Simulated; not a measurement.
**NaBi (P4/mmm): from the first guess to the electronic structure**

What volume does NaBi (P4/mmm) take, and is it a metal or an insulator at this level? The pressure is brought towards zero step by step, and the electronic structure follows.

Method: DFT PBE, scalar-relativistic, plane waves, PAW.

## (1) The system as given

Symmetry: P4/mmm, No. 123, tetragonal system. Conventional cell: a = 3.405 Å, b = 3.405 Å, c = 4.867 Å, α = 90.00°, β = 90.00°, γ = 90.00°. Na (site symmetry 4/mmm) is surrounded by 4 Na at 3.41 Å and 8 Bi at 3.42 Å. Around Bi (site symmetry 4/mmm) lie 4 Bi at 3.41 Å and 8 Na at 3.42 Å.

Structure file:

```xyz
2
Lattice="3.4052 0.0000 0.0000 0.0000 3.4052 0.0000 0.0000 0.0000 4.8671" Properties=species:S:1:pos:R:3 pbc="T T T"
Na    1.7026    1.7026    2.4336
Bi    0.0000    0.0000    0.0000
```

## (2) Full relaxation

Input file input.yaml:

```yaml
crystal:
  lattice:
    - [3.40520362, 0.0, 0.0]
    - [0.0, 3.40520362, 0.0]
    - [0.0, 0.0, 4.86713862]
  atoms:
    - { symbol: Na, position: [0.5, 0.5, 0.5] }
    - { symbol: Bi, position: [0.0, 0.0, 0.0] }
basis:
  ecutwfc: 420
  ecutrho_ratio: 4
kpoints:
  mp_grid: { grid: [14, 14, 10] }
hamiltonian:
  xc: pbe
scf:
  occupations: { method: gaussian, width: 0.05 }
output:
  forces: true
  stress: true
  eigenvalues: true
relax:
  f_tol: 0.01
  max_steps: 60
  cell: { stress_tol: 0.04 }
```

The run is started by

```console
$ dft run input.yaml --threads 1 --pin off --max-ram 2560MiB --backend cpu --events-out ev --progress --plain --runs-dir out
```

The program printed, shortened:

```text
Warning: RAYON_NUM_THREADS=1 ignored (pool sized by the plan → 1); use --threads N
[...]
Pseudopotentials: kind: paw
Pseudopotential: Na, paw, valence charge 9, recommended cutoff 420 eV (normal), Na.paw
Pseudopotential: Bi, paw, valence charge 15, recommended cutoff 420 eV (normal), Bi.paw
Functional definition: PBE
[...]
Crystal: 2 atoms, lattice volume = 56.436 Å³
Basis set: ecut = 420 eV, 1093 PW (Γ), exchange–correlation on 48×48×72 points (8 copies of the dense FFT grid, shifted against one another)
Bands: 16, of which v1, the nominal top of the filled ones, is band 12 counted from 1 (11 counted from 0)
Symmetry: 16 space group operations
Space group: P4/mmm (ITA 123), of the structure as read, at distance tolerance 3.8e-5 Å
k-points: 216 of 1960
[...]
SCF iter   1: F=—  HF=-13883.601838 eV  |F-HF|=—  |Δ(HF+E_count)|=         —  Δρ=3.87e-3  dr2=2.11e-2  ethr=1.77e-3  ⟨swp⟩=5.8  Hψ=16927  notcnv=0
[...]
relax step   1: F+E_penalty+E_count = -13883.59308538 eV  Δ(F+E_penalty+E_count) = +0.000e0 eV  max|allowed force component| = 5.147e-29 eV/Å  Δτ_max = 0.0000 Å  P = +0.995 GPa  Ω = 56.436 Å³  (8 SCF iters, dr2 threshold 1.00e-7 eV, accepted)
[...]
SCF converged after 7 iterations
Free energy (F): -13883.598643 eV
[...]
E sigma→0 (E₀):  -13883.598152 eV
Entropy (-TS):   -0.000981 eV (-0.491 meV/atom)
Fermi energy:    7.257800 eV
[...]
--- Forces (eV/Å), atoms counted from 1 ---
  atom   1  Na    -0.00000000     0.00000000     0.00000000
  atom   2  Bi     0.00000000     0.00000000     0.00000000
[...]
--- Stress (GPa, compression-positive) ---
        0.001650       0.000000       0.000000
        0.000000       0.001650       0.000000
        0.000000       0.000000       0.031965
  P = ⅓ Tr σ = 0.0118 GPa (0.118 kbar)
--- Band table (eV; the first three rows and the last of 216) ---
  k-point 0: bands = ["-45.1426", "-17.0535", "-17.0507", "-17.0507", "-15.2156", "-15.0411", "-15.0398", "-14.9962", "-14.9962", "-4.3412", "5.5197", "7.8766", "10.2532", "10.2532", "13.4785", "14.0766"]
[...]
--- Relaxed structure (3 steps of the walk, 3 accepted, 1 SCFs on fresh bases) ---
  F+E_penalty+E_count = -13883.59864281 eV   max|allowed force component| = 3.155e-30 eV/Å   (the final SCF, on the basis selected at the relaxed cell)
  cell:  # Å, volume = 58.1430 Å³
    - [3.446957638791772, 2.659448387719558e-33, -1.1027828171277085e-32]
    - [1.9755520670202045e-33, 3.446957638791772, -2.9065593629722548e-33]
    - [-1.576233740381924e-32, -4.154414509533753e-33, 4.893566430091154]
  atoms:
    - { symbol: Na, position: [0.5, 0.5, 0.5000000000000001] }
    - { symbol: Bi, position: [-3.0930395238354925e-36, 5.589564282359855e-35, 5.487255189514692e-36] }
```

Wall time 41 s (1 thread of Arm Neoverse V2, shared host); peak memory 0.52 GiB.

Step by step:

```
step  energy from step 1 (meV/atom)  largest force component (eV/Å)  pressure (GPa)  volume (Å³/atom)
   1                            0.0                           0.000            1.00            28.218
   2                           -2.6                           0.000            0.19            28.904
   3                           -2.7                           0.000            0.01            29.071
   4                           -2.8                           0.000            0.01            29.071
```

Step 1 is the start. Step 4 repeats the geometry before it on a plane-wave basis chosen anew for the final cell, which shifts the energy by -0.1 meV/atom. The run keeps the 16 symmetry operations that it found, so it can't reach a distortion that breaks them.

This gives: volume 29.071 Å³/atom, pressure 0.01 GPa, no gap.

## (3) The cell, before and after

The cell before and after:

| cell as typed | before | after | change |
| --- | --- | --- | --- |
| a (Å) | 3.405 | 3.447 | +1.2 % |
| b (Å) | 3.405 | 3.447 | +1.2 % |
| c (Å) | 4.867 | 4.894 | +0.5 % |
| volume (Å³/atom) | 28.218 | 29.071 | +3.0 % |
| shortest distance (Å) | 3.405 | 3.447 | +1.2 % |
| space group | P4/mmm | P4/mmm | same |

## (4) A single point with the electronic structure

Input file input.yaml:

```yaml
crystal:
  lattice:
    - [3.4469576388, 0.0, 0.0]
    - [0.0, 3.4469576388, 0.0]
    - [0.0, 0.0, 4.8935664301]
  atoms:
    - { symbol: Na, position: [0.5, 0.5, 0.5] }
    - { symbol: Bi, position: [0.0, 0.0, 0.0] }
basis:
  ecutwfc: 420
  ecutrho_ratio: 4
kpoints:
  mp_grid: { grid: [14, 14, 10] }
  band_path:
    path:
      - [[0.0, 0.0, 0.0], [0.0, 0.5, 0.0], [0.5, 0.5, 0.0], [0.0, 0.0, 0.0], [0.0, 0.0, 0.5], [0.0, 0.5, 0.5], [0.5, 0.5, 0.5], [0.0, 0.0, 0.5]]
      - [[0.0, 0.5, 0.0], [0.0, 0.5, 0.5]]
      - [[0.5, 0.5, 0.0], [0.5, 0.5, 0.5]]
    npoints: 14
hamiltonian:
  xc: pbe
scf:
  occupations: { method: gaussian, width: 0.05 }
  n_extra_bands: 13
output:
  forces: true
  stress: true
  eigenvalues: true
  populations: true
  dos: { projected: true, de: 0.02, nscf_kmesh: { grid: [21, 21, 15] } }
  bader: true
```

The run is started by

```console
$ dft run input.yaml --threads 1 --pin off --max-ram 2560MiB --backend cpu --events-out ev --progress --plain --runs-dir out
```

The program printed:

```text
Warning: RAYON_NUM_THREADS=1 ignored (pool sized by the plan → 1); use --threads N
scf.n_extra_bands = 13 over 12 filled bands (N_el = 24.0): the run solves 25 bands
Engine: dft, aarch64-unknown-linux-gnu
Pseudopotentials: kind: paw
Pseudopotential: Na, paw, valence charge 9, recommended cutoff 420 eV (normal), Na.paw
Pseudopotential: Bi, paw, valence charge 15, recommended cutoff 420 eV (normal), Bi.paw
Functional definition: PBE
  parameter kappa = 0.804
  parameter beta = 0.06672455060314922
  exchange = pbe_x(kappa = kappa, mu = beta*pi^2/3)
  correlation = pbe_c(beta = beta)
Crystal: 2 atoms, lattice volume = 58.143 Å³
Basis set: ecut = 420 eV, 1125 PW (Γ), exchange–correlation on 48×48×72 points (8 copies of the dense FFT grid, shifted against one another)
Bands: 25, of which v1, the nominal top of the filled ones, is band 12 counted from 1 (11 counted from 0)
Symmetry: 16 space group operations
Space group: P4/mmm (ITA 123), of the structure as read, at distance tolerance 3.9e-5 Å
k-points: 216 of 1960
Non-local potential: Na, projectors of the file, l = 0: 3, l = 1: 2, l = 2: 1
Non-local potential: Bi, projectors of the file, l = 0: 2, l = 1: 2, l = 2: 2, l = 3: 2
PAW form: soft (Blöchl's): semilocal exchange-correlation on the pseudo side does not see the compensation charge
PAW one-centre angular grid: Na, 110 points (default); XC on 64 Gauss nodes
PAW one-centre angular grid: Bi, 590 points (default); XC on 64 Gauss nodes
Initial density: superposition of atomic densities (neutral atoms: chi_scale 0, normalization atom), corrected by the library's trained network
Initial wavefunctions: pseudopotential atomic-orbital guess
Functional: x = pbe(κ = 0.804, μ = 0.2195149727645171), c = pbe(β = 0.06672455060314922)
SCF iter   1: F=—  HF=-13883.605779 eV  |F-HF|=—  |Δ(HF+E_count)|=         —  Δρ=3.32e-3  dr2=1.60e-2  ethr=1.77e-3  ⟨swp⟩=6.1  Hψ=24654  notcnv=0  defer=692
preconditioner: auto → Kerker (q_TF=auto, 2.354 Å⁻¹)  [metal: Δε(μ)=0.019 eV  Ē_g=15.049 eV  σ=0.050 eV  W_gap=0.21  n_scr=14 (ndim 8)  ℏωp=11.9 eV  f_vac=0.000  D(μ)=0.68/eV (n_scr^D=2)]
SCF iter   2: F=—  HF=-13883.601930 eV  |F-HF|=—  |Δ(HF+E_count)|=   3.85e-3  Δρ=2.39e-3  dr2=9.13e-3  ethr=6.68e-5  ⟨swp⟩=1.1  Hψ=7144  notcnv=0  defer=1110
SCF iter   3: F=—  HF=-13883.598994 eV  |F-HF|=—  |Δ(HF+E_count)|=   2.94e-3  Δρ=8.18e-4  dr2=1.05e-3  ethr=3.81e-5  ⟨swp⟩=2.0  Hψ=4787  notcnv=0  defer=1110
SCF iter   4: F=—  HF=-13883.598722 eV  |F-HF|=—  |Δ(HF+E_count)|=   2.72e-4  Δρ=5.79e-4  dr2=2.75e-4  ethr=4.38e-6  ⟨swp⟩=1.9  Hψ=4365  notcnv=0  defer=1110
SCF iter   5: F=—  HF=-13883.598712 eV  |F-HF|=—  |Δ(HF+E_count)|=   1.04e-5  Δρ=2.66e-4  dr2=5.24e-5  ethr=1.15e-6  ⟨swp⟩=2.0  Hψ=5586  notcnv=0  defer=1110
SCF iter   6: F=—  HF=-13883.598643 eV  |F-HF|=—  |Δ(HF+E_count)|=   6.92e-5  Δρ=5.77e-5  dr2=2.08e-6  ethr=2.18e-7  ⟨swp⟩=2.0  Hψ=5616  notcnv=0  defer=1115
SCF iter   7: F=—  HF=-13883.598643 eV  |F-HF|=—  |Δ(HF+E_count)|=   6.76e-8  Δρ=2.57e-5  dr2=4.25e-7  ethr=8.66e-9  ⟨swp⟩=2.1  Hψ=6450  notcnv=0  defer=1115
SCF iter   8: F=-13883.598643 eV  HF=-13883.598643 eV  |F-HF|=1.97e-8  |Δ(HF+E_count)|=   1.34e-8  Δρ=7.20e-6  dr2=3.38e-8  ethr=4.17e-10  ⟨swp⟩=11.6  Hψ=29983  notcnv=0
SCF 1 converged in 8 iterations: F = -13883.598643 eV  dr2 = 3.38e-8
NSCF: frozen V_eff on 129 k-points
NSCF: frozen V_eff on 528 k-points
SCF converged after 8 iterations
Free energy (F): -13883.598643 eV
Harris-Foulkes:  -13883.598643 eV  (|F-HF|=1.97e-8)
Internal energy: -13883.597662 eV  (E = F + TS)
E sigma→0 (E₀):  -13883.598152 eV
Entropy (-TS):   -0.000981 eV (-0.491 meV/atom)
Fermi energy:    7.257745 eV
--- Per-component energies (eV) ---
  E_band       = -327.223822
  E_kinetic    = 423.321937
  E_local      = -2809.619133  (includes V_loc(G=0)·N_el)
  E_nonlocal   = 673.995228
  E_hartree    = 952.591438
  E_xc         = -190.059548
  E_vxc        = -194.159257  (∫ρ·V_xc dr)
  E_paw        = -10926.412104  (= ΣΔE_a)
  E_vpaw       = -325.941891  (= ΣTr[D̂ρ^β])
  E_aug_tail   = -0.000478  (compensation charges beyond the density's cutoff)
  E_ewald      = -2007.415001
  E_smearing   = -0.000981  (= −TS)
  E_closure    = 0.000000  (closes the sum)
  Σ components = -13883.598643   (vs F -13883.598643, Δ=0.00e0)
--- Forces (eV/Å), atoms counted from 1 ---
  atom   1  Na     0.00000000    -0.00000000     0.00000000
  atom   2  Bi    -0.00000000     0.00000000     0.00000000
  max |Σ_I F_I| component: 4.38e-29 eV/Å
--- Stress (GPa, compression-positive) ---
        0.001415       0.000000       0.000000
        0.000000       0.001415       0.000000
        0.000000       0.000000       0.031897
  P = ⅓ Tr σ = 0.0116 GPa (0.116 kbar)
--- Band table (eV; the first three rows and the last of 216) ---
  k-point 0: bands = ["-45.1423", "-17.0532", "-17.0505", "-17.0505", "-15.2159", "-15.0413", "-15.0401", "-14.9965", "-14.9965", "-4.3414", "5.5197", "7.8766", "10.2531", "10.2531", "13.4784", "14.0766", "18.4968", "18.9708", "19.8378", "19.8378", "19.8459", "19.8459", "19.9601", "23.8141", "23.8141"]
  k-point 1: bands = ["-45.1423", "-17.0535", "-17.0505", "-17.0505", "-15.2159", "-15.0410", "-15.0401", "-14.9964", "-14.9964", "-4.3253", "5.1235", "8.4367", "10.2689", "10.2689", "13.5166", "14.1281", "18.3070", "18.3284", "18.9326", "18.9326", "20.7105", "20.8756", "20.8756", "22.8709", "23.8282"]
  k-point 2: bands = ["-45.1423", "-17.0541", "-17.0506", "-17.0506", "-15.2159", "-15.0401", "-15.0401", "-14.9964", "-14.9964", "-4.2823", "4.4394", "9.6119", "10.3109", "10.3109", "13.6231", "14.2826", "17.4624", "17.8534", "18.1772", "18.1772", "20.9286", "21.8943", "21.9972", "21.9972", "23.8690"]
  k-point 215: bands = ["-45.1384", "-17.0899", "-17.0899", "-17.0456", "-15.1437", "-15.0440", "-15.0440", "-14.9601", "-14.9433", "-1.3624", "5.1831", "5.1831", "7.2005", "10.4925", "10.9235", "10.9235", "12.9794", "18.1696", "19.6565", "19.6565", "21.3230", "22.3028", "22.3028", "23.7799", "24.3063"]
--- Löwdin populations: 2 sites ---
  site symbol       q [e]
     0     Na      8.3945
     1     Bi     15.5442
  spilling = 0.002551 (of n_electrons = 24.000000)
--- Bader charges: 2 sites ---
  site symbol  charge [e]  shift [e]
     0     Na      0.7772     0.0001
     1     Bi     -0.7772     0.0001
  estimated error of the sums over rays = 8.3e-5 e
```

It took 47 s on 1 thread of Arm Neoverse V2, shared host; peak memory 0.73 GiB.

Read off: volume 29.071 Å³/atom, pressure 0.01 GPa, no gap.

From the band file, the three levels under and over the Fermi level at the path's corners (eV, zero at the Fermi level):

```
point              filled           empty
    Γ        -11.60 -1.74  0.62 3.00 3.00
    X  -10.13 -3.99 -0.12  3.15 4.50 4.73
    M   -8.73 -2.30 -2.30  1.63 2.59 5.75
    Z        -11.42 -3.92  3.17 3.17 6.12
    R  -10.02 -3.62 -1.86       1.49 4.74
    A   -2.08 -2.08 -0.06  3.23 3.67 3.67
```


Where fewer filled levels are listed, no further ones lie within 9 eV under the Fermi level in the band file.

Bands that cross the Fermi level on the path (counted from 0), with the number of crossings: 11: 6, 12: 5.

States per cell in windows of 1 eV (zero at the Fermi level), total and by projection:

```
from  to  total  Bi 6p  Na 3s
  -7  -6   0.00   0.00   0.00
  -6  -5   0.00   0.00   0.00
  -5  -4   0.00   0.00   0.00
  -4  -3   0.60   0.51   0.08
  -3  -2   1.14   0.97   0.12
  -2  -1   1.21   1.08   0.07
  -1   0   1.00   0.92   0.03
   0   1   0.65   0.56   0.03
   1   2   0.57   0.40   0.11
   2   3   0.95   0.47   0.32
   3   4   1.37   0.49   0.47
   4   5   1.10   0.22   0.22
   5   6   1.09   0.05   0.12
```

Below -7 eV the file holds 0.7 more states, down to its end at -10 eV.

The projection uses the shells of the potentials' files: it has no valence p orbitals on Na, so such weight is missing from the shares.

## (5) What came out

```
                 quantity                                                                      value
              space group                                                           P4/mmm (No. 123)
        conventional cell  a = 3.447 Å, b = 3.447 Å, c = 4.894 Å, α = 90.00°, β = 90.00°, γ = 90.00°
                   volume                                                             29.071 Å³/atom
                 pressure                                                                   0.01 GPa
                      gap                                                               none (metal)
states at the Fermi level                                                       0.75 per eV per cell
            Bader charges                                                       Na +0.78; Bi -0.78 e
```

What this shows: From the first run shown, the volume went from 28.22 to 29.07 Å³/atom (+3.0 %) in one relaxation, where the pressure is zero within 0.01 GPa. There is no gap at this level of theory; the largest share of the states at the Fermi level is Bi 6p (94 % of the projected weight). The Bader partition leaves Na most positive, at +0.78 e. Spin–orbit coupling is left out, though the cell holds Bi; in elements this heavy it can shift levels and gaps by tenths of an eV.
